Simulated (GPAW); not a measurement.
Here is a GPAW 26.7.0 calculation.

The input run.py:

```python
from ase.dft.bandgap import bandgap
from ase.io import read, write
from ase.units import GPa
from gpaw import GPAW, PW, setup_paths

setup_paths.insert(0, '.')

atoms = read('Ga2CoS4.xyz')
atoms.set_initial_magnetic_moments([0.0, 0.0, 2.0, 0.0, 0.0, 0.0, 0.0])

calc = GPAW(mode=PW(600),
            xc='PBEsol',
            kpts={'size': (7, 7, 7), 'gamma': True},
            occupations={'name': 'methfessel-paxton', 'order': 0, 'width': 0.02},
            nbands=37,
            convergence={'density': 1e-05, 'energy': 1e-05},
            maxiter=150,
            txt='gpaw.txt')
atoms.calc = calc
energy = atoms.get_potential_energy()
forces = atoms.get_forces()
stress = atoms.get_stress()
calc.write('gs.gpw')
write('result.traj', atoms)
print(f'Energy: {energy:.6f} eV')
print('Forces (eV/A):')
print(forces.round(4))
print('Stress (GPa):', (stress / GPa).round(3))
print('Moments:', calc.get_magnetic_moments().round(3))
print('Fermi level:', round(calc.get_fermi_level(), 4), 'eV')
print(f'Gap: {bandgap(calc)[0]:.4f} eV, direct: {bandgap(calc, direct=True)[0]:.4f} eV')
```

Contents of Ga2CoS4.xyz:

```xyz
7
Lattice="-2.6459940000 2.6459940000 5.2568550000 2.6459940000 -2.6459940000 5.2568550000 2.6459940000 2.6459940000 -5.2568550000" Properties=species:S:1:pos:R:3 pbc="T T T"
Ga     2.6459940000      0.0000000000      2.6284275000
Ga     0.0000000000      0.0000000000      5.2568550000
Co     0.0000000000      0.0000000000      0.0000000000
S     -1.3129580988      1.3736624931      3.9240740381
S      1.2723315069      1.3330359012      1.3327809619
S      1.3736624931      1.3129580988      6.5896359619
S      3.9589520988      1.2723315069     -1.3327809619
```

Potentials or basis: PAW data sets generated in the run's folder for this functional, pw.

Command:

```sh
$ gpaw-setup -f PBEsol Co Ga S
$ OMP_NUM_THREADS=1 python run.py
```

Question: Predict the band gap on the k mesh.

Answer: 0.42 eV, indirect (least direct gap 0.52 eV).

Question: What does it give for the pressure?

Answer: -2.1 GPa.

Forces on the atoms (eV/Å):
```
Ga   0.000  0.000  0.000
Ga   0.000  0.000  0.000
Co   0.000  0.000  0.000
S   -0.094  0.185  0.105
S   -0.185 -0.094 -0.105
S    0.185  0.094 -0.105
S    0.094 -0.185  0.105
```

Caveat: an odd mesh through Γ misses points on the zone boundary, where band edges often lie; a cell with one magnetic atom can't hold antiferromagnetic order, which such compounds often take.

The PBEsol single point behind this (7 atoms in its input) took 13 min of wall time on one thread of Arm Neoverse V1. The host was shared with other jobs.
